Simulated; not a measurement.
# S on a Se site in ZnSe

Computed with a plane-wave PAW code (scalar-relativistic, PAW set soft_2): PBEsol, no spin polarisation, 420 eV cutoff, k-mesh 2×2×2 shifted by half a step.

The relaxed host crystal (Kohn–Sham gap 1.24 eV):

```cif
data_structure
_symmetry_space_group_name_H-M 'P 1'
_symmetry_Int_Tables_number 1
_cell_length_a 3.9833
_cell_length_b 3.9833
_cell_length_c 3.9833
_cell_angle_alpha 60.000
_cell_angle_beta 60.000
_cell_angle_gamma 60.000
_cell_volume 44.69
loop_
_atom_site_label
_atom_site_type_symbol
_atom_site_fract_x
_atom_site_fract_y
_atom_site_fract_z
_atom_site_occupancy
Zn1 Zn 0.00000 0.00000 0.00000 1
Se1 Se 0.75000 0.75000 0.75000 1
```

Supercell of 32 atoms, rows of the matrix [[-1,3,-1],[3,-1,-1],[-1,-1,-1]] times the cell vectors; S on a Se site at (0.750, 0.750, 0.750) in fractions of the cell above. Atoms are relaxed at the host's cell.

Task: How does the lattice relax around the defect, and where do the electrons go?

Result: Distances from the S atom (Å), by shell of the perfect crystal:

```csv
shell,perfect crystal,"relaxed, charge 0"
4 Zn,2.44,2.35
```

```tsv
charge	gap of the cell on the mesh (eV)	carriers
0	3.09	none in the bands
```

On this mesh the host's own supercell has a gap of 3.15 eV.

Formation energy of the neutral defect: -0.24 eV, taking atoms from and to the elements' standard states (no corrections for gases), so it belongs to those chemical potentials alone.

The negative sign shows that S binds the host's other elements more strongly than Se does.

Caveats: semilocal functionals make gaps too small, which shifts levels too; small supercell, so energies and levels can be off by tenths of an eV; the atoms kept the symmetry of the start, so a distorted state could lie lower.

Timing: 5 of the runs behind this took 1.3 to 41 s of wall time each (median 8.9 s), on 8 threads of Arm Neoverse V1. Of these: PBEsol cell relaxation (2 atoms), 2.2 s; PBEsol phonon run, 8.9 s; PBEsol single point (32 atoms), 14 s; PBEsol relaxation (32 atoms), 41 s. Launch command: `dft run input.yaml --threads 8 --pin off --max-ram 16384MiB --backend cpu --events-out ev --progress --plain --runs-dir out`. This isn't a like-for-like benchmark. The machines were shared with other jobs. The program was a development build.
